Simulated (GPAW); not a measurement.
KCl (Sylvite):

```
K Cl
1.0
     0.00000    3.14647    3.14647
     3.14647    0.00000    3.14647
     3.14647    3.14647    0.00000
K Cl
1 1
Cartesian
  0.0000 0.0000 0.0000
  3.1465 3.1465 3.1465
```

* Program: GPAW 26.7.0
* Task: relaxation of cell and atoms
* Functional: PBEsol
* Dispersion: D3(BJ)+ATM
* Potentials or basis: PAW data sets generated in the run's folder for this functional
* Cutoff: 600 eV
* Basis: pw
* k mesh: 7 × 7 × 7
* Occupations: fermi-dirac, width 0.05 eV
* Spin: no spin polarisation

At the start: pressure -1.4 GPa; volume 31.15 Å³/atom.

Problem. How do energy, volume and symmetry change on relaxing?

Solution. Over 4 steps the energy falls by 10.0 meV/atom and the volume is 28.86 Å³/atom (-7.4 %); space group Fm-3m (No. 225, to 0.05 Å).

The path:
```tsv
step	energy change (eV)	largest force (eV/Å)	pressure (GPa)	volume (Å³)
1	0.0000	0.0000	-1.39	62.30
2	-0.0028	0.0000	-1.30	61.94
3	-0.0193	0.0000	0.22	57.10
4	-0.0200	0.0000	-0.02	57.72
```

Final structure:
```yaml
crystal:
  lattice:
    - [0.00000, 3.06737, 3.06737]
    - [3.06737, 0.00000, 3.06737]
    - [3.06737, 3.06737, 0.00000]
  atoms:
    - { symbol: K, position: [0.00000, 0.00000, 0.00000] }
    - { symbol: Cl, position: [0.50000, 0.50000, 0.50000] }
```

Caveat: the real-space grid changes only in steps as the cell moves.

The GPAW run behind this (2 atoms in its input) took 31 s of wall time on one thread of Intel Xeon 6975P-C (Granite Rapids). The host was shared, so the time is rough.
